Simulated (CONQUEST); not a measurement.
The system is Rh.

```
CELL_PARAMETERS angstrom
2.68397 0.00000 0.00000
0.00000 2.68397 0.00000
0.00000 0.00000 3.79570
ATOMIC_POSITIONS crystal
Rh 0.00000 0.00000 0.00000
Rh 0.50000 0.50000 0.50000
```

```yaml
Program: CONQUEST 1.3
Task: single point
Functional: PBEsol
Potentials_or_basis: PseudoDojo NC PBEsol, DZP, grid cutoff 120 Ha
k_mesh: 10 × 10 × 7
Occupations: fermi-dirac, width 0.05 eV
Spin: no spin polarisation
```

On this cell: pressure 0.9 GPa; largest force zero by symmetry; band gap on the k mesh none (metal or under the smearing width).

The same run follows on a disturbed copy (atoms of the box moved at random, drawn with an rms of 0.05 Å):

```xyz
2
Lattice="2.6840 0.0000 0.0000 0.0000 2.6840 0.0000 0.0000 0.0000 3.7957" Properties=species:S:1:pos:R:3 pbc="T T T"
Rh   -0.0310    0.0081    0.0091
Rh    1.3613    1.3253    1.8989
```

Question: What changes?

Answer: The energy (extrapolated to zero smearing) moves by +5.9 meV/atom; pressure 1.3 GPa; largest force 0.426 eV/Å; band gap on the k mesh none (metal or under the smearing width).

Forces on the atoms (eV/Å):
```
Rh   0.367 -0.184 -0.096
Rh  -0.369  0.184  0.106
```

Caveats: the box holds several primitive cells, so bands are folded and the points are those of the box's own zone; the basis of atomic orbitals isn't converged, which shifts pressures, moduli and gaps; the run breaks the cell's symmetry a little (some runs).

Timing: of two timed runs behind this (PBEsol single point), the shorter needed 2.3 min of wall time and the longer 2.6 min, on one thread of AMD EPYC 7R43 (Zen 3). Launch command: `OMP_NUM_THREADS=1 Conquest`. The hosts were shared with other jobs, which can slow a run.
